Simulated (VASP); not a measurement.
Write the native input for VASP 6.6.1 that does the following.

* Task: single point
* Functional: PBE
* Potentials or basis: VASP PAW PBE potentials, release 64 (Tl_d, S)
* Cutoff: 520 eV
* k mesh: 8 × 8 × 5
* Occupations: fermi-dirac, width 0.05 eV
* Spin: no spin polarisation
* Further INCAR settings: ALGO = Normal; EDIFF = 1e-07; NBANDS = 23

The structure of Tl2S lies in POSCAR:

```
Tl2S
1.0
    4.0500000000      0.0000000000      0.0000000000
   -2.0250000000      3.5074028853      0.0000000000
    0.0000000000      0.0000000000      6.0633333333
Tl S
2 1
Direct
    0.6736630000      0.3385110000      0.2637060000
    0.3246030000      0.6601890000      0.7322800000
    0.0073640000      0.0086020000     -0.0064940000
```

The cell comes from a database or a generator and needn't be the stable form of this composition.

The cell isn't the ideal one: atoms moved at random, drawn with an rms of 0.05 Å.

These files were run (other wordings do the same):

INCAR

```
SYSTEM = Tl2S
  PREC = Accurate
  ENCUT = 520
  EDIFF = 1E-7
  ISMEAR = -1
  SIGMA = 0.05
  LREAL = .False.
  LASPH = .True.
  NELM = 100
  ALGO = Normal
  ISIF = 2
  LWAVE = .False.
  LCHARG = .False.
  GGA = PE
  NBANDS = 23
```

KPOINTS

```
Automatic mesh
0
Gamma
  8 8 5
  0 0 0
```

Potentials or basis: VASP PAW PBE potentials, release 64 (Tl_d, S).

Launch:

```sh
$ cat potpaw_PBE.64/Tl_d/POTCAR potpaw_PBE.64/S/POTCAR > POTCAR
$ mpirun -np 1 vasp_std > vasp.out
```

Results of the run:

The pressure is 4.6 GPa and the largest force is 0.578 eV/Å. The band gap on the k mesh is none (metal or under the smearing width).

It took 8.3 min on 1 thread of AMD EPYC 7R43 64-Core Processor (Zen 3) (shared host), peak memory 0.36 GiB.
